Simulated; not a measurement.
Choice of functional: YZn

```yaml
crystal:
  lattice:
    - [3.56237, 0.00000, 0.00000]
    - [0.00000, 3.56237, 0.00000]
    - [0.00000, 0.00000, 3.56237]
  atoms:
    - { symbol: Y, position: [0.00000, 0.00000, 0.00000] }
    - { symbol: Zn, position: [0.50000, 0.50000, 0.50000] }
```

Atoms are numbered in the order listed.

The cell is the one relaxed in the Materials Project (mp-2516), not relaxed further here; entries there can be hypothetical.

Spin polarisation is left out, and whether a magnetic state lies lower isn't shown here.

One fixed cell is solved with several functionals by LAPW (all electrons), scalar-relativistically. A positive pressure means that the functional wants a larger cell.

Sampling and basis: a Γ-centred 10×10×10 k mesh, Fermi–Dirac smearing of 0.05 eV, basis error target 0.5 meV/atom, no spin polarisation.

(1) Order the settings by the pressure that they give at this fixed cell, lowest first.
A. PBEsol
B. r²SCAN
C. LDA
D. PBE

## Answers

(1) C (-4.66 GPa), A (-2.16 GPa), B (0.17 GPa), D (0.88 GPa).

Timing: 4 timed runs behind this (inputs of 2 atoms) needed 14 to 42 s of wall time each, on one thread of Arm Neoverse N1 (where recorded). Some hosts were shared with other jobs. The program was a development build.
